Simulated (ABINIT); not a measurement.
SmO:

```
CELL_PARAMETERS angstrom
0.00000 2.51600 2.51600
2.51600 0.00000 2.51600
2.51600 2.51600 0.00000
ATOMIC_POSITIONS crystal
Sm 0.00000 0.00000 0.00000
O 0.50000 0.50000 0.50000
```

| Quantity | Value |
| --- | --- |
| Program | ABINIT 10.8.3 (patched build) |
| Task | relaxation of cell and atoms |
| Functional | LDA |
| Potentials or basis | JTH PAW LDA v2.0 |
| Cutoff | 626 eV |
| k mesh | 7 × 7 × 7 |
| Occupations | fermi-dirac, width 0.05 eV |
| Spin | collinear spin, ferromagnetic start |
| Starting moments | [5.0, 0.0] μB |

At the start: pressure -9.8 GPa; volume 15.93 Å³/atom.

Task: How do energy, volume and symmetry change on relaxing?

Result: Over 5 steps the energy falls by 43.5 meV/atom and the volume is 14.62 Å³/atom (-8.2 %); space group Fm-3m (No. 225, to 0.05 Å); moment 5.69 μB per cell.

The path:
| step | energy change (eV) | largest force (eV/Å) | pressure (GPa) | volume (Å³) |
| --- | --- | --- | --- | --- |
| 1 | 0.0000 | 0.0000 | -9.75 | 31.85 |
| 2 | -0.0491 | 0.0000 | -6.87 | 30.91 |
| 3 | -0.0858 | 0.0000 | 1.40 | 28.95 |
| 4 | -0.0870 | 0.0000 | -0.10 | 29.26 |
| 5 | -0.0870 | 0.0000 | 0.00 | 29.24 |

Final structure:
```xyz
2
Lattice="0.0000 2.4451 2.4451 2.4451 0.0000 2.4451 2.4451 2.4451 0.0000" Properties=species:S:1:pos:R:3 pbc="T T T"
Sm    0.0000    0.0000    0.0000
O     2.4451    2.4451    2.4451
```

Caveat: the magnetic or orbital state may not be the lowest; without U or exact exchange the f levels are misplaced, which can close gaps and shift moments and volumes.

Cost: a run of the LDA cell relaxation behind this (2 atoms in its input) took 95 s on 4 MPI ranks of Intel Xeon Platinum 8488C (Sapphire Rapids). Launch command: `mpirun --bind-to none -np 4 abinit run.abi > log 2>&1`. The host was shared, so the time is rough.
